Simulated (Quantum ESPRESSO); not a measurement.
# B5W2 (R-3m) in Quantum ESPRESSO: reference runs

How does B5W2 come out in PBE? The cell is run as given.

Everything below comes from runs of Quantum ESPRESSO 7.5. Logs are shortened: lines on timing, memory, paths and dates and some standing lists are left out, and cuts for length are marked.

**1. Starting point**

Symmetry: R-3m, No. 166, trigonal system. The conventional cell has a = 3.011 Å, b = 3.011 Å, c = 20.930 Å, α = 90.00°, β = 90.00°, γ = 120.00°. Around W (site symmetry 3m) lie 13 B at 2.31 to 2.59 Å. B (site symmetry -3m) has 6 B at 1.78 Å as nearest neighbours. Around B (site symmetry 3m) lie 3 B at 1.74 Å. B (site symmetry 3m) is surrounded by 6 B at 1.78 to 1.92 Å.

**2. Single point, PBE**

The input, pw.in:

```
&CONTROL
  calculation = 'scf'
  prefix = 'pwscf'
  outdir = './tmp'
  pseudo_dir = './pseudo'
  tprnfor = .true.
  tstress = .true.
  disk_io = 'low'
/
&SYSTEM
  ibrav = 0
  nat = 7
  ntyp = 2
  ecutwfc = 55
  ecutrho = 440
  nbnd = 30
  occupations = 'smearing'
  smearing = 'fd'
  degauss = 0.00367493
/
&ELECTRONS
  conv_thr = 1.4d-09
  electron_maxstep = 120
  mixing_beta = 0.5
/
ATOMIC_SPECIES
W    183.8400 W_pbe_v1.2.uspp.F.UPF
B     10.8100 b_pbe_v1.4.uspp.F.UPF
CELL_PARAMETERS angstrom
   1.5055000000    0.8692008303    6.9766666667
  -1.5055000000    0.8692008303    6.9766666667
   0.0000000000   -1.7384016605    6.9766666667
ATOMIC_POSITIONS crystal
W      0.9250000000    0.9250000000    0.9250000000
W      0.0750000000    0.0750000000    0.0750000000
B      0.5000000000    0.5000000000    0.5000000000
B      0.6670000000    0.6670000000    0.6670000000
B      0.3330000000    0.3330000000    0.3330000000
B      0.8140000000    0.8140000000    0.8140000000
B      0.1860000000    0.1860000000    0.1860000000
K_POINTS automatic
10 10 10 0 0 0
```

The input, pp_density.in:

```
&INPUTPP
  prefix = 'pwscf'
  outdir = './tmp'
  filplot = 'density.dat'
  plot_num = 0
/
&PLOT
  nfile = 1
  filepp(1) = 'density.dat'
  iflag = 3
  output_format = 6
  fileout = 'density.cube'
/
```

The input, pp_potential.in:

```
&INPUTPP
  prefix = 'pwscf'
  outdir = './tmp'
  filplot = 'potential.dat'
  plot_num = 11
/
&PLOT
  nfile = 1
  filepp(1) = 'potential.dat'
  iflag = 3
  output_format = 6
  fileout = 'potential.cube'
/
```

Potentials or basis: SSSP 1.3 efficiency PBE.

Launch:

```sh
$ OMP_NUM_THREADS=1 pw.x -in pw.in > pw.out
$ OMP_NUM_THREADS=1 pp.x -in pp_density.in > pp_density.out
$ OMP_NUM_THREADS=1 pp.x -in pp_potential.in > pp_potential.out
```

pw.out:

```text
This program is part of the open-source Quantum ESPRESSO suite
     for quantum simulation of materials; please cite
[... 9 lines left out ...]
     --------------------
     sticks:   dense  smooth     PW     G-vecs:    dense   smooth      PW
     Sum        2635    1327    443                57503    20433    3959

     Using Slab Decomposition

     bravais-lattice index     =            0
     lattice parameter (alat)  =      13.5871  a.u.
     unit-cell volume          =     369.6551 (a.u.)^3
     number of atoms/cell      =            7
     number of atomic types    =            2
     number of electrons       =        43.00
     number of Kohn-Sham states=           30
     kinetic-energy cutoff     =      55.0000  Ry
     charge density cutoff     =     440.0000  Ry
     scf convergence threshold =      1.4E-09
     mixing beta               =       0.5000
     number of iterations used =            8  plain     mixing
     Exchange-correlation=  SLA  PW   PBX  PBC
                           (   1   4   3   4   0   0   0)

     celldm(1)=  13.587107  celldm(2)=   0.000000  celldm(3)=   0.000000
     celldm(4)=   0.000000  celldm(5)=   0.000000  celldm(6)=   0.000000

     crystal axes: (cart. coord. in units of alat)
               a(1) = (   0.209388   0.120890   0.970331 )
               a(2) = (  -0.209388   0.120890   0.970331 )
               a(3) = (   0.000000  -0.241781   0.970331 )

     reciprocal axes: (cart. coord. in units 2 pi/alat)
               b(1) = (  2.387907  1.378659  0.343525 )
               b(2) = ( -2.387907  1.378659  0.343525 )
               b(3) = (  0.000000 -2.757317  0.343525 )

     PseudoPot. # 1 for W  read from file:
     W_pbe_v1.2.uspp.F.UPF
     Pseudo is Ultrasoft + core correction, Zval = 14.0
     Generated by new atomic code, or converted to UPF format
     Using radial grid of  923 points,  8 beta functions with:
                l(1) =   0
                l(2) =   0
                l(3) =   0
                l(4) =   1
                l(5) =   1
                l(6) =   2
                l(7) =   2
                l(8) =   3
     Q(r) pseudized with  6 coefficients,  rinner =    1.350   1.350   1.350
                                                       1.350   1.350   1.350
                                                       1.350

     PseudoPot. # 2 for B  read from file:
     b_pbe_v1.4.uspp.F.UPF
     Pseudo is Ultrasoft + core correction, Zval =  3.0
     Generated by new atomic code, or converted to UPF format
     Using radial grid of  781 points,  4 beta functions with:
                l(1) =   0
                l(2) =   0
                l(3) =   1
                l(4) =   1
     Q(r) pseudized with  8 coefficients,  rinner =    1.100   1.100   1.100

     atomic species   valence    mass     pseudopotential
     W                14.00   183.84000     W ( 1.00)
     B                 3.00    10.81000     B ( 1.00)

     12 Sym. Ops., with inversion, found

   Cartesian axes

     site n.     atom                  positions (alat units)
         1        W      tau(   1) = (  -0.0000000   0.0000000   2.6926682  )
         2        W      tau(   2) = (   0.0000000   0.0000000   0.2183244  )
         3        B      tau(   3) = (   0.0000000   0.0000000   1.4554963  )
         4        B      tau(   4) = (  -0.0000000   0.0000000   1.9416321  )
         5        B      tau(   5) = (   0.0000000   0.0000000   0.9693605  )
         6        B      tau(   6) = (  -0.0000000   0.0000000   2.3695480  )
         7        B      tau(   7) = (  -0.0000000   0.0000000   0.5414446  )

     number of k points=   116  Fermi-Dirac smearing, width (Ry)=  0.0037

     Number of k-points >= 100: set verbosity='high' to print them.

     Dense  grid:    57503 G-vectors     FFT dimensions: (  96,  96,  96)

     Smooth grid:    20433 G-vectors     FFT dimensions: (  72,  72,  72)

     Initial potential from superposition of free atoms

     starting charge      42.7979, renormalised to      43.0000

     negative rho (up, down):  1.246E-01 0.000E+00
     Starting wfcs are   46 randomized atomic wfcs

     Self-consistent Calculation

     iteration #  1     ecut=    55.00 Ry     beta= 0.50
     Davidson diagonalization with overlap
     ethr =  1.00E-02,  avg # of iterations =  2.0

     negative rho (up, down):  1.283E-01 0.000E+00

     total energy              =    -349.55145024 Ry
     estimated scf accuracy    <       1.22698044 Ry

     iteration #  2     ecut=    55.00 Ry     beta= 0.50
     Davidson diagonalization with overlap
     ethr =  2.85E-03,  avg # of iterations =  2.6

     negative rho (up, down):  1.317E-01 0.000E+00

     total energy              =    -349.68582470 Ry
     estimated scf accuracy    <       2.23506087 Ry

     iteration #  3     ecut=    55.00 Ry     beta= 0.50
     Davidson diagonalization with overlap
     ethr =  2.85E-03,  avg # of iterations =  2.3

     negative rho (up, down):  1.332E-01 0.000E+00

     total energy              =    -350.01847978 Ry
     estimated scf accuracy    <       0.60071008 Ry

     iteration #  4     ecut=    55.00 Ry     beta= 0.50
     Davidson diagonalization with overlap
     ethr =  1.40E-03,  avg # of iterations =  1.9

     negative rho (up, down):  1.354E-01 0.000E+00

     total energy              =    -350.09198346 Ry
     estimated scf accuracy    <       0.00379511 Ry

     iteration #  5     ecut=    55.00 Ry     beta= 0.50
     Davidson diagonalization with overlap
     ethr =  8.83E-06,  avg # of iterations =  5.3

     negative rho (up, down):  1.363E-01 0.000E+00

     total energy              =    -350.09338714 Ry
     estimated scf accuracy    <       0.00059053 Ry

     iteration #  6     ecut=    55.00 Ry     beta= 0.50
     Davidson diagonalization with overlap
     ethr =  1.37E-06,  avg # of iterations =  2.4

     negative rho (up, down):  1.366E-01 0.000E+00

     total energy              =    -350.09349915 Ry
     estimated scf accuracy    <       0.00002125 Ry

     iteration #  7     ecut=    55.00 Ry     beta= 0.50
     Davidson diagonalization with overlap
     ethr =  4.94E-08,  avg # of iterations =  2.3

     negative rho (up, down):  1.366E-01 0.000E+00

     total energy              =    -350.09350276 Ry
     estimated scf accuracy    <       0.00000049 Ry

     iteration #  8     ecut=    55.00 Ry     beta= 0.50
     Davidson diagonalization with overlap
     ethr =  1.15E-09,  avg # of iterations =  4.1

     negative rho (up, down):  1.365E-01 0.000E+00

     total energy              =    -350.09350298 Ry
     estimated scf accuracy    <       0.00000016 Ry

     iteration #  9     ecut=    55.00 Ry     beta= 0.50
     Davidson diagonalization with overlap
     ethr =  3.71E-10,  avg # of iterations =  2.4

     negative rho (up, down):  1.365E-01 0.000E+00

     total energy              =    -350.09350300 Ry
     estimated scf accuracy    <       0.00000011 Ry

     iteration # 10     ecut=    55.00 Ry     beta= 0.50
     Davidson diagonalization with overlap
     ethr =  2.46E-10,  avg # of iterations =  2.0

     negative rho (up, down):  1.365E-01 0.000E+00

     End of self-consistent calculation

     Number of k-points >= 100: set verbosity='high' to print the bands.

     the Fermi energy is    21.7065 ev

!    total energy              =    -350.09350302 Ry
     estimated scf accuracy    <          1.3E-09 Ry
     smearing contrib. (-TS)   =      -0.00104049 Ry
     internal energy E=F+TS    =    -350.09246253 Ry

     The total energy is F=E-TS. E is the sum of the following terms:
     one-electron contribution =     -15.50743106 Ry
     hartree contribution      =      37.26158640 Ry
     xc contribution           =     -98.34629471 Ry
     ewald contribution        =    -273.50032317 Ry

     convergence has been achieved in  10 iterations

     negative rho (up, down):  1.365E-01 0.000E+00

     Forces acting on atoms (cartesian axes, Ry/au):

     atom    1 type  1   force =     0.00000000    0.00000000   -0.01985334
     atom    2 type  1   force =    -0.00000000   -0.00000000    0.01985334
     atom    3 type  2   force =    -0.00000000   -0.00000000    0.00000000
     atom    4 type  2   force =    -0.00000000    0.00000000    0.01575982
     atom    5 type  2   force =     0.00000000   -0.00000000   -0.01575982
     atom    6 type  2   force =     0.00000000   -0.00000000    0.01301875
     atom    7 type  2   force =     0.00000000   -0.00000000   -0.01301875

     Total force =     0.040299     Total SCF correction =     0.000265

     Computing stress (Cartesian axis) and pressure

     negative rho (up, down):  1.365E-01 0.000E+00
          total   stress  (Ry/bohr**3)                   (kbar)     P=      280.71
   0.00198682  -0.00000000  -0.00000000          292.27       -0.00       -0.00
  -0.00000000   0.00198682  -0.00000000           -0.00      292.27       -0.00
   0.00000000  -0.00000000   0.00175100            0.00       -0.00      257.58

=------------------------------------------------------------------------------=
   JOB DONE.
=------------------------------------------------------------------------------=
```

Wall time 11 min (1 thread of Arm Neoverse V2, shared host); peak memory 0.6 GiB.

Results:

```
Free energy            : -4763.2648 eV
Pressure               : 28.1 GPa
Largest force          : 0.510 eV/Å
Band gap on the k mesh : none (metal or under the smearing width)
```

Forces on the atoms (eV/Å):
```
W    0.000  0.000 -0.510
W    0.000  0.000  0.510
B    0.000  0.000  0.000
B    0.000  0.000  0.405
B    0.000  0.000 -0.405
B    0.000  0.000  0.335
B    0.000  0.000 -0.335
```

Caveat: the pressure on the cell as given is tens of GPa.
